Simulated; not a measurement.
# CrCl3: the effect of Hubbard term

Crystal: CrCl3.

```
Cr Cl
1.0
     2.99806    1.73093    5.96174
    -2.99806    1.73093    5.96174
     0.00000   -3.46186    5.96174
Cr Cl
2 6
Direct
  0.33347 0.33347 0.33347
  0.66653 0.66653 0.66653
  0.92562 0.28101 0.56935
  0.43065 0.07438 0.71899
  0.07438 0.71899 0.43065
  0.28101 0.56935 0.92562
  0.71899 0.43065 0.07438
  0.56935 0.92562 0.28101
```

The cell is a database's computed one.

Alike in all runs:

* Program: an electronic-structure code
* Task: projected density of states
* Functional: PBEsol
* Potentials or basis: built-in PAW
* Cutoff: 420 eV
* Density cutoff: 1680 eV
* k mesh: 6 × 6 × 6
* Occupations: fermi-dirac, width 0.05 eV
* Spin: collinear spin, ferromagnetic start
* Starting moments: [3.0, 3.0, 0.0, 0.0, 0.0, 0.0, 0.0, 0.0] μB
* Hubbard projectors: ortho-atomic (the default)
* Double counting: fll (the default)

Problem. One run gave: gap on the mesh 2.21 eV; pressure -0.4 GPa; largest force 0.09 eV/Å. Which Hubbard term did it use?
A. Cr d U = 3 eV
B. Cr d U = 8 eV
C. none
D. Cr d U = 6 eV
E. Cr d U = 5 eV

Solution. A.

```tsv
Hubbard term	gap on the mesh (eV)	pressure (GPa)	largest force (eV/Å)
none	1.57	-1.9	0.33
Cr d U = 1 eV	1.86	-1.4	0.25
Cr d U = 2 eV	2.07	-0.9	0.17
Cr d U = 3 eV	2.21	-0.4	0.09
Cr d U = 4 eV	2.29	0.2	0.02
Cr d U = 5 eV	2.31	0.7	0.09
Cr d U = 6 eV	2.27	1.3	0.18
Cr d U = 8 eV	2.13	2.6	0.38
```

Caveats: only a ferromagnetic start was run, and an antiferromagnetic order may lie lower in energy; the PAW data sets come from PBE, with cores solved anew for the run's functional, which leaves a small shift of forces and pressure; the density of states is complete only up to the lowest level of the last band computed; the magnetic or orbital state may not be the lowest (some runs).

A k mesh can miss the band edges.

A gap of «none» marks a metal or a gap under the smearing width.

Not every run made on this cell is shown here.

Time and hardware: 8 timed runs behind this (inputs of 8 atoms) took 52 to 83 s of wall time each (median 60 s), on 4 threads of Arm Neoverse V2. Launch command: `dft run input.yaml --threads 4 --pin off --max-ram 11264MiB --backend cpu --events-out ev --progress --plain --runs-dir out`. The hosts were shared, so the times are rough. The program was a development build.
